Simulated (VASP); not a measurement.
# SnS₂: relaxation with set parts of the cell free, by free to move

SnS₂, P1 (no. 1), 3 atoms in the cell. PBE, constrained relaxation; PAW potentials Sn_d, S (PBE set).

| Free to move | Volume (Å³/atom) | Pressure in a fresh run at the final cell (GPa) | Pressure printed at the end of the relaxation (GPa) | Ionic steps, all stages | Electronic steps, all stages | Time (s) |
|---|---|---|---|---|---|---|
| atoms | 22.795 | 2.43 | 2.43 | 11 | 74 | 29 |
| atoms, shape and volume | 26.003 | 0.03 | 0.00 | 36 | 254 | 96 |
| atoms and shape at fixed volume | 22.795 | 2.16 | 2.16 | 17 | 109 | 40 |
| shape alone | 22.795 | 2.89 | 2.89 | 9 | 64 | 23 |
| shape and volume | 23.653 | -0.01 | -0.02 | 11 | 84 | 30 |
| volume alone | 23.650 | 0.00 | 0.01 | 7 | 68 | 23 |
| atoms and volume | 24.088 | 0.06 | 0.06 | 14 | 108 | 38 |
| atoms and the z components of the lattice | 25.634 | 1.08 | 1.04 | 44 | 283 | 100 |
| atoms and the x and y components of the lattice | 23.557 | 0.51 | 0.49 | 15 | 100 | 35 |
| atoms and the y and z components of the lattice | 25.853 | 0.53 | 0.49 | 36 | 251 | 88 |

Limits: the start was distorted on purpose (random strain, atoms moved at random), so the space group given is the start's and not the crystal's; the crystal is layered and the functional holds no dispersion, so the layer spacing and the volume aren't physical.

## Input of the first row

INCAR.step1:
```
SYSTEM = SnS2
ALGO = Normal
EDIFF = 1E-6
EDIFFG = -0.01
ENCUT = 350
IBRION = 2
ISIF = 2
ISMEAR = 0
ISYM = 0
KPAR = 4
LASPH = .TRUE.
LCHARG = .FALSE.
LREAL = .FALSE.
LWAVE = .FALSE.
NELM = 100
NSW = 80
POTIM = 0.5
PREC = Accurate
SIGMA = 0.05
```

INCAR.step3, as INCAR.step1 but for:
```
- EDIFFG = -0.01
- IBRION = 2
- NSW = 80
- POTIM = 0.5
+ NSW = 0
```

KPOINTS:
```
k-points
0
Gamma
  5 5 3
```

POSCAR.step1:
```
SnS2
1.0
    3.6515760000     -0.0087620000     -0.0037580000
   -1.8333760000      3.1843790000      0.0180690000
   -0.0060590000      0.0301470000      5.8893930000
Sn S
1 2
Direct
    0.0110920000      0.0007660000     -0.0003940000
    0.6574460000      0.3353260000      0.7505190000
    0.3314620000      0.6639080000      0.2498750000
```

POSCAR.step3:
```
SnS2
1.0
    3.6515760000     -0.0087620000     -0.0037580000
   -1.8333760000      3.1843790000      0.0180690000
   -0.0060590000      0.0301470000      5.8893930000
Sn S
1 2
Direct
    0.9999018078      0.0000631860      0.0000021291
    0.6680867879      0.3375109685      0.7489210538
    0.3320114044      0.6624258455      0.2510768171
```

Commands (each step's output is kept before the next begins):
```
cat potpaw_PBE.64/Sn_d/POTCAR potpaw_PBE.64/S/POTCAR > POTCAR
cp INCAR.step1 INCAR
cp POSCAR.step1 POSCAR
mpirun -np 4 vasp_std > vasp.out
cp CONTCAR POSCAR
mpirun -np 4 vasp_std > vasp.out
# POSCAR: the CONTCAR of the step before
cp INCAR.step3 INCAR
cp POSCAR.step3 POSCAR
mpirun -np 4 vasp_std > vasp.out
```

Changes of the last row against the first:
```
(steps 1 and 2)
- ISIF = 2
+ ISIF = 3
+ LATTICE_CONSTRAINTS = .FALSE. .TRUE. .TRUE.
```

VASP 6.6.1 took 29 s on 4 cores (AMD EPYC 9R45 (Zen 5)), a shared host.
